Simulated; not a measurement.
## A crystal of cell content CH6Cl3NSn at more than one level of theory

Plane-wave PAW calculations, scalar-relativistic unless spin-orbit coupling is named; Γ-centred meshes, relaxations with the symmetry kept. Pressure is positive in compression. No spin polarisation at the first level.

Cutoff 420 eV; k points 4×4×4 on the computed 12-atom cell (Γ-centred); Gaussian smearing, width 0.02 eV; no spin polarisation.

Structure relaxed with PBE+D3(BJ):

```yaml
crystal:
  lattice:
    - [5.76872, 0.00000, -0.06978]
    - [0.00000, 5.56098, 0.00000]
    - [-0.08170, 0.00000, 5.76542]
  atoms:
    - { symbol: Sn, position: [0.46150, 0.50000, 0.50715] }
    - { symbol: H, position: [0.90734, 0.00000, 0.22701] }
    - { symbol: H, position: [0.80631, 0.83849, 0.97545] }
    - { symbol: H, position: [0.80631, 0.16151, 0.97545] }
    - { symbol: H, position: [0.22747, 0.84872, 0.00259] }
    - { symbol: H, position: [0.22747, 0.15128, 0.00259] }
    - { symbol: H, position: [0.13879, 0.00000, 0.76820] }
    - { symbol: C, position: [0.89633, 0.00000, 0.03754] }
    - { symbol: N, position: [0.13546, 0.00000, 0.94752] }
    - { symbol: Cl, position: [0.42504, 0.50000, 0.04332] }
    - { symbol: Cl, position: [0.42927, 0.00000, 0.47430] }
    - { symbol: Cl, position: [0.01701, 0.50000, 0.54345] }
```

Problem. What changes with PBE+D3(BJ) with spin-orbit coupling (same cell), HSE06 (same cell)?

Solution.
| level | cell | cutoff (eV) | k mesh | primitive cell | V (Å³/atom) | P (GPa; residual where relaxed) | gap on mesh (eV) |
| --- | --- | --- | --- | --- | --- | --- | --- |
| PBE+D3(BJ) | relaxed | 420 | 4×4×4 | a = 5.77 Å, b = 5.56 Å, c = 5.77 Å, α = 90.00°, β = 91.50°, γ = 90.00° | 15.4 | -0.07 | 2.01 |
| PBE+D3(BJ) with spin-orbit coupling | same cell | 420 | 4×4×4 | a = 5.77 Å, b = 5.56 Å, c = 5.77 Å, α = 90.00°, β = 91.50°, γ = 90.00° | 15.4 | -0.08 | 1.81 |
| HSE06 | same cell | 420 | 4×4×4 | a = 5.77 Å, b = 5.56 Å, c = 5.77 Å, α = 90.00°, β = 91.50°, γ = 90.00° | 15.4 | -0.20 | 2.67 |

Cost: 3 runs of about 14 core-minutes in all, on Arm Neoverse V2 (shared hosts).